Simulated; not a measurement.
# Ni3Sn2S2: structure and electronic properties, part 2 of 3

The task, for Ni3Sn2S2: relax cell and atoms.

DFT PBE, scalar-relativistic, plane waves, PAW. Earlier steps stand in the parts before.

## (3) Coarse relaxation

The input, input.yaml:

```yaml
crystal:
  lattice:
    - [2.72972395, 1.5760068573, 4.3895359142]
    - [-2.72972395, 1.5760068573, 4.3895359142]
    - [0.0, -3.1520137147, 4.3895359142]
  atoms:
    - { symbol: Ni, position: [0.0, 0.5, 0.5] }
    - { symbol: Ni, position: [0.5, 0.0, 0.5] }
    - { symbol: Ni, position: [0.5, 0.5, 0.0] }
    - { symbol: Sn, position: [0.5, 0.5, 0.5] }
    - { symbol: Sn, position: [0.0, 0.0, 0.0] }
    - { symbol: S, position: [0.215, 0.215, 0.215] }
    - { symbol: S, position: [0.785, 0.785, 0.785] }
basis:
  ecutwfc: 420
kpoints:
  mp_grid: { grid: [6, 6, 6] }
hamiltonian:
  xc: pbe
scf:
  occupations: { method: gaussian, width: 0.1 }
output:
  forces: true
  stress: true
  eigenvalues: true
relax:
  adjacent_minimum: "off"
  f_tol: 0.05
  max_steps: 80
  cell: { stress_tol: 0.5 }
```

The run is started by

```
dft run input.yaml --threads 2 --pin off --max-ram 5120MiB --backend cpu --events-out ev --progress --plain --runs-dir out
```

Output:

```text
Warning: RAYON_NUM_THREADS=2 ignored (pool sized by the plan → 2); use --threads N
Engine: dft, x86_64-unknown-linux-gnu
Pseudopotentials: kind: paw
Pseudopotential: Ni, paw, valence charge 18, recommended cutoff 420 eV (normal), Ni.paw
Pseudopotential: Sn, paw, valence charge 14, recommended cutoff 420 eV (normal), Sn.paw
Pseudopotential: S, paw, valence charge 6, recommended cutoff 420 eV (normal), S.paw
Functional definition: PBE
  parameter kappa = 0.804
  parameter beta = 0.06672455060314922
  exchange = pbe_x(kappa = kappa, mu = beta*pi^2/3)
  correlation = pbe_c(beta = beta)
Crystal: 7 atoms, lattice volume = 113.304 Å³
Basis set: ecut = 420 eV, 2193 PW (Γ), exchange–correlation on 80×80×80 points (8 copies of the dense FFT grid, shifted against one another)
Bands: 57, of which v1, the nominal top of the filled ones, is band 47 counted from 1 (46 counted from 0)
Symmetry: 12 space group operations
Space group: R-3m (ITA 166), of the structure as read, at distance tolerance 4.8e-5 Å
k-points: 32 of 216
Non-local potential: Ni, projectors of the file, l = 0: 3, l = 1: 2, l = 2: 3, l = 3: 1
Non-local potential: Sn, projectors of the file, l = 0: 2, l = 1: 2, l = 2: 2, l = 3: 2
Non-local potential: S, projectors of the file, l = 0: 2, l = 1: 2, l = 2: 2
PAW form: soft (Blöchl's): semilocal exchange-correlation on the pseudo side does not see the compensation charge
PAW one-centre angular grid: Ni, 590 points (default); XC on 64 Gauss nodes
PAW one-centre angular grid: Sn, 590 points (default); XC on 64 Gauss nodes
PAW one-centre angular grid: S, 110 points (default); XC on 64 Gauss nodes
Initial density: superposition of atomic densities (neutral atoms: chi_scale 0, normalization atom), corrected by the library's trained network
Initial wavefunctions: pseudopotential atomic-orbital guess
Functional: x = pbe(κ = 0.804, μ = 0.2195149727645171), c = pbe(β = 0.06672455060314922)
SCF iter   1: F=—  HF=-31374.292745 eV  |F-HF|=—  |Δ(HF+E_count)|=         —  Δρ=4.15e-3  dr2=1.00e-2  ethr=1.77e-3  ⟨swp⟩=7.5  Hψ=7282  notcnv=0  defer=12
preconditioner: auto → Kerker (q_TF=auto, 2.645 Å⁻¹)  [metal: Δε(μ)=0.012 eV  Ē_g=12.718 eV  σ=0.100 eV  W_gap=0.07  n_scr=26 (ndim 8)  ℏωp=29.2 eV  f_vac=0.000  D(μ)=3.26/eV (n_scr^D=14)]
SCF iter   2: F=—  HF=-31374.292035 eV  |F-HF|=—  |Δ(HF+E_count)|=   7.10e-4  Δρ=1.47e-3  dr2=7.02e-4  ethr=1.07e-5  ⟨swp⟩=2.0  Hψ=3560  notcnv=0  defer=14
SCF iter   3: F=—  HF=-31374.292360 eV  |F-HF|=—  |Δ(HF+E_count)|=   3.25e-4  Δρ=6.21e-4  dr2=2.82e-4  ethr=7.46e-7  ⟨swp⟩=2.0  Hψ=2271  notcnv=0  defer=14
SCF iter   4: F=—  HF=-31374.292424 eV  |F-HF|=—  |Δ(HF+E_count)|=   6.45e-5  Δρ=1.24e-4  dr2=2.90e-5  ethr=3.00e-7  ⟨swp⟩=2.0  Hψ=2471  notcnv=0  defer=14
SCF iter   5: F=—  HF=-31374.292416 eV  |F-HF|=—  |Δ(HF+E_count)|=   8.43e-6  Δρ=4.15e-5  dr2=3.56e-6  ethr=3.09e-8  ⟨swp⟩=2.4  Hψ=2412  notcnv=0  defer=14
SCF iter   6: F=—  HF=-31374.292415 eV  |F-HF|=—  |Δ(HF+E_count)|=   5.73e-7  Δρ=2.34e-5  dr2=4.59e-7  ethr=3.79e-9  ⟨swp⟩=2.0  Hψ=2472  notcnv=0  defer=14
SCF iter   7: F=-31374.292415 eV  HF=-31374.292415 eV  |F-HF|=1.21e-8  |Δ(HF+E_count)|=   7.98e-8  Δρ=4.61e-6  dr2=1.71e-8  ethr=1.06e-10  ⟨swp⟩=9.2  Hψ=7866  notcnv=0
SCF 1 converged in 7 iterations: F = -31374.292415 eV  dr2 = 1.71e-8
relax step   1: F+E_penalty+E_count = -31374.29241521 eV  Δ(F+E_penalty+E_count) = +0.000e0 eV  max|allowed force component| = 7.491e-1 eV/Å  Δτ_max = 0.0000 Å  P = +1.363 GPa  Ω = 113.304 Å³  (7 SCF iters, dr2 threshold 1.00e-7 eV, accepted)
Crystal: 7 atoms, lattice volume = 118.679 Å³
Basis set: ecut = 420 eV, 2277 PW (Γ), exchange–correlation on 80×80×80 points (8 copies of the dense FFT grid, shifted against one another)
Initial density: handed on by an earlier stage of this run
Initial wavefunctions: those handed on with the density
iter 1 solved again at ethr=1.69e-4 eV; its pass at ethr=3.10e-3 eV (dr2=1.59e-1 eV) is discarded
SCF iter   1: F=—  HF=-31374.372433 eV  |F-HF|=—  |Δ(HF+E_count)|=         —  Δρ=1.03e-2  dr2=1.57e-1  ethr=1.69e-4  ⟨swp⟩=1.6  Hψ=8643  notcnv=0
preconditioner: auto → Kerker (q_TF=auto, 2.624 Å⁻¹)  [metal: Δε(μ)=0.044 eV  Ē_g=12.539 eV  σ=0.100 eV  W_gap=0.24  n_scr=26 (ndim 8)  ℏωp=28.5 eV  f_vac=0.000  D(μ)=4.32/eV (n_scr^D=26)]
SCF iter   2: F=—  HF=-31374.360153 eV  |F-HF|=—  |Δ(HF+E_count)|=   1.23e-2  Δρ=4.48e-3  dr2=4.48e-2  ethr=1.67e-4  ⟨swp⟩=1.8  Hψ=1865  notcnv=0
SCF iter   3: F=—  HF=-31374.353765 eV  |F-HF|=—  |Δ(HF+E_count)|=   6.39e-3  Δρ=1.78e-3  dr2=6.50e-3  ethr=4.76e-5  ⟨swp⟩=1.1  Hψ=1826  notcnv=0
SCF iter   4: F=—  HF=-31374.352955 eV  |F-HF|=—  |Δ(HF+E_count)|=   8.10e-4  Δρ=6.35e-4  dr2=4.84e-4  ethr=6.91e-6  ⟨swp⟩=2.2  Hψ=2881  notcnv=0
SCF iter   5: F=—  HF=-31374.352868 eV  |F-HF|=—  |Δ(HF+E_count)|=   8.71e-5  Δρ=1.46e-4  dr2=4.08e-5  ethr=5.15e-7  ⟨swp⟩=2.0  Hψ=3169  notcnv=0
SCF iter   6: F=—  HF=-31374.352868 eV  |F-HF|=—  |Δ(HF+E_count)|=   5.96e-7  Δρ=4.78e-5  dr2=3.49e-6  ethr=4.34e-8  ⟨swp⟩=2.0  Hψ=2887  notcnv=0
SCF iter   7: F=-31374.352867 eV  HF=-31374.352868 eV  |F-HF|=3.08e-7  |Δ(HF+E_count)|=   8.08e-8  Δρ=2.12e-5  dr2=6.13e-7  ethr=7.45e-10  ⟨swp⟩=7.8  Hψ=8733  notcnv=0
SCF 2 converged in 7 iterations: F = -31374.352867 eV  dr2 = 6.13e-7
relax step   2: F+E_penalty+E_count = -31374.35286730 eV  Δ(F+E_penalty+E_count) = -6.045e-2 eV  max|allowed force component| = 2.376e-1 eV/Å  Δτ_max = 0.0731 Å  P = -1.268 GPa  Ω = 118.679 Å³  energy of the carried Pulay correction = -1.832e-3 eV  (7 SCF iters, dr2 threshold 7.00e-7 eV, accepted)
Crystal: 7 atoms, lattice volume = 117.843 Å³
Basis set: ecut = 420 eV, 2265 PW (Γ), exchange–correlation on 80×80×80 points (8 copies of the dense FFT grid, shifted against one another)
iter 1 solved again at ethr=1.88e-6 eV; its pass at ethr=3.10e-3 eV (dr2=1.77e-3 eV) is discarded
SCF iter   1: F=—  HF=-31374.365888 eV  |F-HF|=—  |Δ(HF+E_count)|=         —  Δρ=1.23e-3  dr2=2.01e-3  ethr=1.88e-6  ⟨swp⟩=2.2  Hψ=9749  notcnv=0
preconditioner: auto → Kerker (q_TF=auto, 2.627 Å⁻¹)  [metal: Δε(μ)=0.022 eV  Ē_g=12.591 eV  σ=0.100 eV  W_gap=0.12  n_scr=26 (ndim 8)  ℏωp=28.6 eV  f_vac=0.000  D(μ)=3.76/eV (n_scr^D=26)]
SCF iter   2: F=—  HF=-31374.365676 eV  |F-HF|=—  |Δ(HF+E_count)|=   2.11e-4  Δρ=6.42e-4  dr2=7.37e-4  ethr=1.88e-6  ⟨swp⟩=1.0  Hψ=1824  notcnv=0
SCF iter   3: F=—  HF=-31374.365551 eV  |F-HF|=—  |Δ(HF+E_count)|=   1.26e-4  Δρ=1.73e-4  dr2=7.32e-5  ethr=7.84e-7  ⟨swp⟩=2.0  Hψ=1985  notcnv=0
SCF iter   4: F=—  HF=-31374.365540 eV  |F-HF|=—  |Δ(HF+E_count)|=   1.09e-5  Δρ=8.72e-5  dr2=8.16e-6  ethr=7.79e-8  ⟨swp⟩=2.0  Hψ=2380  notcnv=0
SCF iter   5: F=—  HF=-31374.365540 eV  |F-HF|=—  |Δ(HF+E_count)|=   2.00e-7  Δρ=2.76e-5  dr2=1.12e-6  ethr=8.68e-9  ⟨swp⟩=2.0  Hψ=2556  notcnv=0
SCF iter   6: F=-31374.365540 eV  HF=-31374.365540 eV  |F-HF|=4.24e-8  |Δ(HF+E_count)|=   2.60e-8  Δρ=7.00e-6  dr2=1.01e-7  ethr=7.45e-10  ⟨swp⟩=6.1  Hψ=7890  notcnv=0
SCF 3 converged in 6 iterations: F = -31374.365540 eV  dr2 = 1.01e-7
relax step   3: F+E_penalty+E_count = -31374.36553981 eV  Δ(F+E_penalty+E_count) = -1.267e-2 eV  max|allowed force component| = 1.019e-1 eV/Å  Δτ_max = 0.0027 Å  P = -0.406 GPa  Ω = 117.843 Å³  energy of the carried Pulay correction = -1.553e-3 eV  (6 SCF iters, dr2 threshold 7.00e-7 eV, accepted)
Crystal: 7 atoms, lattice volume = 117.522 Å³
Basis set: ecut = 420 eV, 2289 PW (Γ), exchange–correlation on 80×80×80 points (8 copies of the dense FFT grid, shifted against one another)
iter 1 solved again at ethr=7.66e-7 eV; its pass at ethr=3.10e-3 eV (dr2=7.20e-4 eV) is discarded
SCF iter   1: F=—  HF=-31374.370390 eV  |F-HF|=—  |Δ(HF+E_count)|=         —  Δρ=1.17e-3  dr2=7.46e-4  ethr=7.66e-7  ⟨swp⟩=2.2  Hψ=9837  notcnv=0
preconditioner: auto → Kerker (q_TF=auto, 2.629 Å⁻¹)  [metal: Δε(μ)=0.019 eV  Ē_g=12.621 eV  σ=0.100 eV  W_gap=0.11  n_scr=26 (ndim 8)  ℏωp=28.7 eV  f_vac=0.000  D(μ)=3.69/eV (n_scr^D=26)]
SCF iter   2: F=—  HF=-31374.370289 eV  |F-HF|=—  |Δ(HF+E_count)|=   1.01e-4  Δρ=6.45e-4  dr2=3.01e-4  ethr=7.66e-7  ⟨swp⟩=1.0  Hψ=1824  notcnv=0
SCF iter   3: F=—  HF=-31374.370237 eV  |F-HF|=—  |Δ(HF+E_count)|=   5.19e-5  Δρ=1.09e-4  dr2=1.76e-5  ethr=3.20e-7  ⟨swp⟩=2.7  Hψ=2724  notcnv=0
SCF iter   4: F=—  HF=-31374.370237 eV  |F-HF|=—  |Δ(HF+E_count)|=   5.82e-7  Δρ=3.15e-5  dr2=1.72e-6  ethr=1.88e-8  ⟨swp⟩=1.4  Hψ=2069  notcnv=0
iter 5 did not close the SCF: its close was put off for the readings that it lacked (scf_convergence_deferred on its scf_iter line)
SCF iter   5: F=-31374.370237 eV  HF=-31374.370237 eV  |F-HF|=7.25e-8  |Δ(HF+E_count)|=   2.58e-7  Δρ=9.66e-6  dr2=2.02e-7  ethr=1.83e-9  ⟨swp⟩=2.2  Hψ=2630  notcnv=0
SCF iter   6: F=-31374.370237 eV  HF=-31374.370237 eV  |F-HF|=1.98e-8  |Δ(HF+E_count)|=   9.36e-9  Δρ=5.04e-6  dr2=2.62e-8  ethr=2.15e-10  ⟨swp⟩=2.9  Hψ=6575  notcnv=0
SCF 4 converged in 6 iterations: F = -31374.370237 eV  dr2 = 2.62e-8
relax step   4: F+E_penalty+E_count = -31374.37023680 eV  Δ(F+E_penalty+E_count) = -4.697e-3 eV  max|allowed force component| = 1.650e-3 eV/Å  Δτ_max = 0.0037 Å  P = +0.150 GPa  Ω = 117.522 Å³  energy of the carried Pulay correction = -1.445e-3 eV  (6 SCF iters, dr2 threshold 7.00e-7 eV, accepted)
Initial wavefunctions: pseudopotential atomic-orbital guess (no wavefunctions were taken with the density)
iter 1 solved again at ethr=6.89e-7 eV; its pass at ethr=3.10e-3 eV (dr2=6.48e-4 eV) is discarded
SCF iter   1: F=—  HF=-31374.369260 eV  |F-HF|=—  |Δ(HF+E_count)|=         —  Δρ=6.05e-4  dr2=9.35e-6  ethr=6.89e-7  ⟨swp⟩=3.1  Hψ=11546  notcnv=0
preconditioner: auto → Kerker (q_TF=auto, 2.629 Å⁻¹)  [metal: Δε(μ)=0.018 eV  Ē_g=12.619 eV  σ=0.100 eV  W_gap=0.10  n_scr=26 (ndim 8)  ℏωp=28.7 eV  f_vac=0.000  D(μ)=3.70/eV (n_scr^D=26)]
SCF iter   2: F=—  HF=-31374.370949 eV  |F-HF|=—  |Δ(HF+E_count)|=   1.69e-3  Δρ=3.07e-4  dr2=2.62e-6  ethr=9.95e-9  ⟨swp⟩=2.0  Hψ=2604  notcnv=0
SCF iter   3: F=—  HF=-31374.371531 eV  |F-HF|=—  |Δ(HF+E_count)|=   5.82e-4  Δρ=1.28e-5  dr2=2.72e-8  ethr=2.78e-9  ⟨swp⟩=1.1  Hψ=1827  notcnv=0
iter 4 did not close the SCF: its close was put off for the readings that it lacked (scf_convergence_deferred on its scf_iter line)
SCF iter   4: F=-31374.371532 eV  HF=-31374.371532 eV  |F-HF|=2.86e-9  |Δ(HF+E_count)|=   7.49e-7  Δρ=1.42e-6  dr2=1.97e-9  ethr=2.89e-11  ⟨swp⟩=2.0  Hψ=3049  notcnv=0
iter 5 did not close the SCF: its close was put off for the readings that it lacked (scf_convergence_deferred on its scf_iter line)
SCF iter   5: F=-31374.371532 eV  HF=-31374.371532 eV  |F-HF|=8.51e-10  |Δ(HF+E_count)|=   3.80e-9  Δρ=9.72e-7  dr2=1.02e-9  ethr=2.09e-12  ⟨swp⟩=2.0  Hψ=2708  notcnv=0
SCF iter   6: F=-31374.371532 eV  HF=-31374.371532 eV  |F-HF|=3.64e-11  |Δ(HF+E_count)|=  5.09e-11  Δρ=1.91e-7  dr2=6.27e-11  ethr=1.09e-12  ⟨swp⟩=2.6  Hψ=5741  notcnv=0
SCF 5 converged in 6 iterations: F = -31374.371532 eV  dr2 = 6.27e-11
relax step   5: F+E_penalty+E_count = -31374.37153206 eV  Δ(F+E_penalty+E_count) = -1.295e-3 eV  max|allowed force component| = 1.778e-3 eV/Å  Δτ_max = 0.0000 Å  P = +0.142 GPa  Ω = 117.522 Å³  stress off target by 1.45e-1 GPa  SCF on the basis re-selected at this cell (its energy is not comparable with the rows above)  (6 SCF iters)
basis re-selected at this cell: Δ(F+E_penalty+E_count) = -1.295e-3 eV, ΔP = -0.007 GPa vs the last step (what re-selecting the basis moved, of the pressure what is left beyond the Pulay correction that the steps carried, after the strain that the cell walked since its last selection, with what the two solves' SCF thresholds leave and, on support functions, any second-order correction that the steps lacked; it is no measure of the basis error at this ecutwfc). This SCF's stress stands 1.45e-1 GPa from its target on what of the cell is left free (relax.cell.stress_tol is 5.00e-1 GPa) and its largest allowed force component is 1.78e-3 eV/Å (relax.f_tol is 5.00e-2 eV/Å): within both
SCF converged after 6 iterations
Free energy (F): -31374.371532 eV
Harris-Foulkes:  -31374.371532 eV  (|F-HF|=3.64e-11)
Internal energy: -31374.353041 eV  (E = F + TS)
E sigma→0 (E₀):  -31374.362286 eV
Entropy (-TS):   -0.018492 eV (-2.642 meV/atom)
Fermi energy:    12.616704 eV
--- Per-component energies (eV) ---
  E_band       = -1207.550236
  E_kinetic    = 1442.163889
  E_local      = -16187.927318  (includes V_loc(G=0)·N_el)
  E_nonlocal   = 1912.509310
  E_hartree    = 7320.795495
  E_xc         = -1214.575540
  E_vxc        = -696.270436  (∫ρ·V_xc dr)
  E_paw        = -14375.178812  (= ΣΔE_a)
  E_vpaw       = -2319.617289  (= ΣTr[D̂ρ^β])
  E_aug_tail   = 0.001496  (compensation charges beyond the density's cutoff)
  E_ewald      = -10272.141560
  E_smearing   = -0.018492  (= −TS)
  E_closure    = 0.000000  (closes the sum)
  Σ components = -31374.371532   (vs F -31374.371532, Δ=0.00e0)
--- Forces (eV/Å), atoms counted from 1 ---
  atom   1  Ni     0.00000000    -0.00000000    -0.00000000
  atom   2  Ni     0.00000000    -0.00000000    -0.00000000
  atom   3  Ni     0.00000000    -0.00000000     0.00000000
  atom   4  Sn     0.00000000     0.00000000     0.00000000
  atom   5  Sn    -0.00000000     0.00000000    -0.00000000
  atom   6  S     -0.00000000    -0.00000000     0.00177815
  atom   7  S      0.00000000     0.00000000    -0.00177815
  max |Σ_I F_I| component: 1.16e-17 eV/Å
--- Stress (GPa, compression-positive) ---
        0.144795       0.000000       0.000000
        0.000000       0.144795       0.000000
        0.000000       0.000000       0.137586
  P = ⅓ Tr σ = 0.1424 GPa (1.424 kbar)
--- Band table (eV; the first three rows and the last of 32) ---
  k-point 0: bands = ["-90.5596", "-90.5559", "-90.5559", "-51.2429", "-51.2181", "-51.2181", "-50.8982", "-50.8772", "-50.8772", "-50.8237", "-50.8237", "-50.8089", "-9.0138", "-9.0138", "-8.9570", "-8.9547", "-8.9547", "-8.9106", "-8.8880", "-8.8880", "-8.8139", "-8.8139", "-2.0425", "-0.4932", "4.4465", "6.0745", "6.8575", "6.9177", "6.9177", "8.1370", "8.9172", "8.9172", "10.0002", "10.0094", "10.0094", "10.1244", "10.1244", "10.4397", "10.6128", "10.6128", "10.8799", "10.8799", "11.2260", "11.2994", "11.2994", "11.9089", "12.1567", "12.3619", "12.3619", "12.7715", "15.6494", "15.6494", "15.8806", "15.8806", "16.5893", "20.3386", "22.2155"]
  k-point 1: bands = ["-90.5594", "-90.5561", "-90.5559", "-51.2413", "-51.2195", "-51.2181", "-50.8969", "-50.8783", "-50.8770", "-50.8240", "-50.8230", "-50.8098", "-9.0132", "-9.0129", "-8.9555", "-8.9527", "-8.9520", "-8.9110", "-8.8897", "-8.8895", "-8.8144", "-8.8135", "-1.9358", "-0.5861", "4.3941", "5.7755", "6.8131", "6.9664", "7.0171", "8.0479", "8.6202", "9.0041", "9.7351", "9.8767", "9.9665", "10.0938", "10.2104", "10.6124", "10.6720", "10.7023", "10.9485", "11.0814", "11.2274", "11.3433", "11.3891", "12.0114", "12.2528", "12.4856", "12.9249", "13.0269", "15.1090", "15.2708", "16.0229", "16.6581", "16.8264", "20.0648", "21.1669"]
  k-point 2: bands = ["-90.5588", "-90.5567", "-90.5559", "-51.2375", "-51.2231", "-51.2180", "-50.8937", "-50.8812", "-50.8765", "-50.8246", "-50.8212", "-50.8122", "-9.0119", "-9.0112", "-8.9524", "-8.9483", "-8.9461", "-8.9118", "-8.8936", "-8.8929", "-8.8154", "-8.8127", "-1.6415", "-0.8525", "4.3247", "5.1139", "6.8255", "7.1434", "7.5294", "7.8218", "8.0341", "8.9917", "9.5166", "9.7368", "9.7920", "10.0401", "10.3283", "10.5330", "10.7880", "11.0565", "11.0810", "11.2178", "11.3093", "11.3323", "11.6352", "12.2213", "12.2420", "12.9710", "13.0141", "14.5580", "14.8090", "14.8448", "15.8902", "17.9320", "17.9801", "19.2904", "19.7662"]
  k-point 31: bands = ["-90.5596", "-90.5559", "-90.5559", "-51.2429", "-51.2181", "-51.2181", "-50.8983", "-50.8773", "-50.8773", "-50.8237", "-50.8237", "-50.8089", "-9.0096", "-9.0096", "-8.9542", "-8.9400", "-8.9400", "-8.9104", "-8.8949", "-8.8949", "-8.8178", "-8.8178", "-1.2357", "-1.1827", "3.8710", "4.9799", "7.0985", "7.0985", "7.8188", "7.8188", "8.0344", "8.7328", "8.9708", "9.7068", "9.7068", "10.0526", "10.0526", "10.4710", "10.9253", "10.9253", "11.2027", "11.2743", "11.2743", "11.9077", "12.3050", "12.3050", "12.4129", "12.4129", "13.2532", "15.1324", "15.6686", "15.6686", "15.8708", "18.1792", "18.1792", "18.7299", "19.6043"]
--- Relaxed structure (4 steps of the walk, 4 accepted, 1 SCFs on fresh bases) ---
  F+E_penalty+E_count = -31374.37153206 eV   max|allowed force component| = 1.778e-3 eV/Å   (the final SCF, on the basis selected at the relaxed cell)
  cell:  # Å, volume = 117.5217 Å³
    - [2.7744188633644518, 1.601811477591507, 4.407408889099459]
    - [-2.7744188633644518, 1.601811477591507, 4.407408889099459]
    - [-5.72745785476067e-34, -3.2036229552332176, 4.407408889081213]
  atoms:
    - { symbol: Ni, position: [0.0, 0.5, 0.5000000000000001] }
    - { symbol: Ni, position: [0.5, 0.0, 0.5000000000000001] }
    - { symbol: Ni, position: [0.5, 0.5, 0.0] }
    - { symbol: Sn, position: [0.5, 0.5, 0.5000000000000001] }
    - { symbol: Sn, position: [1.8818818531102874e-20, 1.8818818531102838e-20, 1.8818818533378565e-20] }
    - { symbol: S, position: [0.22103323633990735, 0.22103323633990735, 0.22103323633990737] }
    - { symbol: S, position: [0.7789667636600927, 0.7789667636600927, 0.7789667636600929] }
```

Run time: 97 s. Hardware: 2 threads of Intel Xeon at 2.50GHz (Skylake/Cascade Lake), shared host; peak memory 0.57 GiB.

Relaxation path:

```csv
step,E - E(step 1) (eV/cell),largest force component (eV/Å),pressure (GPa),volume (Å³)
1,0.0000,0.7491,1.36,113.30
2,-0.0605,0.2376,-1.27,118.68
3,-0.0731,0.1019,-0.41,117.84
4,-0.0778,0.0016,0.15,117.52
5,-0.0791,0.0018,0.14,117.52
```

Step 1 is the start. Step 5 repeats the geometry before it on a plane-wave basis chosen anew for that cell, so its energy need not be comparable with the rows above.

Lengths and angles in the start's conventional setting:

|  | before | after | change |
| --- | --- | --- | --- |
| a (Å) | 5.459 | 5.549 | +1.6 % |
| b (Å) | 5.459 | 5.549 | +1.6 % |
| c (Å) | 13.169 | 13.222 | +0.4 % |
| volume (Å³/atom) | 16.19 | 16.79 | +3.7 % |
| shortest distance (Å) | 2.216 | 2.184 | -1.5 % |
| space group (0.01 Å) | R-3m | R-3m | same |

The run keeps the 12 symmetry operations of the start, so it could not have lowered the symmetry.

(Continued in part 3 of 3.)
